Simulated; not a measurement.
Level of theory: DFT, PBE, scalar-relativistic, no spin polarisation; plane waves to 420 eV with PAW datasets, Γ-centred 12×12×12 mesh, 0.05 eV Gaussian smearing; PAW files: the program's generated set soft_2.

A compound XN2 has these computed properties.

```yaml
Space_group: I4/mmm (No. 139)
Conventional_cell: a = 3.845 Å, b = 3.845 Å, c = 6.288 Å, α = 90.00°, β = 90.00°, γ = 90.00°
Volume: 15.49 Å³/atom
Band_gap: zero (metallic)
Density_of_states_at_the_Fermi_level: 0.50 states/(eV·atom)
Bader_charges: X 1.46; N -0.73 e
Formation_energy_from_the_elements_0_K_uncorrected: -0.48 eV/atom
Bulk_modulus_Birch–Murnaghan: 65 GPa
Pressure_derivative_B0′: 4.7
```

Sites: X on 2a, N on 4e.

Q: Which element is X?
A. Zr
B. Y
C. Sr
D. Rb

A: C. X is Sr, so the compound is SrN2.

The chain of runs began from a cell as deposited in COD, expanded in volume.

Wall times with 3 atoms in the input, where recorded: PBE fixed-volume relaxation (4 runs), 13 to 15 s each; PBE single point, 20 s. They ran on 2 threads of Arm Neoverse V2. This isn't a like-for-like benchmark. The hosts were shared, and the program was a development build.
